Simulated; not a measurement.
RbAlF₄: reading a single point

```yaml
crystal:
  lattice:
    - [5.20787, 0.00000, 0.00000]
    - [0.00000, 5.20787, 0.00000]
    - [0.00000, 0.00000, 6.37737]
  atoms:
    - { symbol: Rb, position: [0.00000, 0.50000, 0.50000] }
    - { symbol: Rb, position: [0.50000, 0.00000, 0.50000] }
    - { symbol: Al, position: [0.00000, 0.00000, 0.00000] }
    - { symbol: Al, position: [0.50000, 0.50000, 0.00000] }
    - { symbol: F, position: [0.28010, 0.21990, 0.00000] }
    - { symbol: F, position: [0.78010, 0.28010, 0.00000] }
    - { symbol: F, position: [0.71990, 0.78010, 0.00000] }
    - { symbol: F, position: [0.21990, 0.71990, 0.00000] }
    - { symbol: F, position: [0.00000, 0.00000, 0.27710] }
    - { symbol: F, position: [0.50000, 0.50000, 0.72290] }
    - { symbol: F, position: [0.00000, 0.00000, 0.72290] }
    - { symbol: F, position: [0.50000, 0.50000, 0.27710] }
```

The numbers come from plane-wave PAW DFT: PBE, no spin polarisation, 420 eV, 5×5×4 Γ-centred k points, fermi-dirac occupations (width 0.1 eV). Nothing was relaxed.

(1) What does the stress say?

(2) Metal or insulator? Give the gap.

(3) Where is the largest force?

(4) Which orbitals make up the band edges?

Origin: a database entry at a rescaled volume.

## Answers

(1) The pressure is 1.4 GPa (compression positive), so with the atoms held at these fractions the cell would first expand.

(2) The gap is 7.01 eV, indirect (the least direct gap found is 7.09 eV).

(3) The largest is on F9 (and as large on other atoms): 0.27 eV/Å, components (0.00, 0.00, 0.27). It makes 180° with the line to a nearest neighbour, Al3 at 1.77 Å, pointing away from it.

(4) Within 0.7 eV of the edges, the states project mainly on F p (98 %) below the gap and on Rb s (63 %), F s (17 %) and Al s (12 %) above it.

Timing: the run behind this (12 atoms in its input) took 1.7 min of wall time on one thread (processor not recorded). The program was a development build.
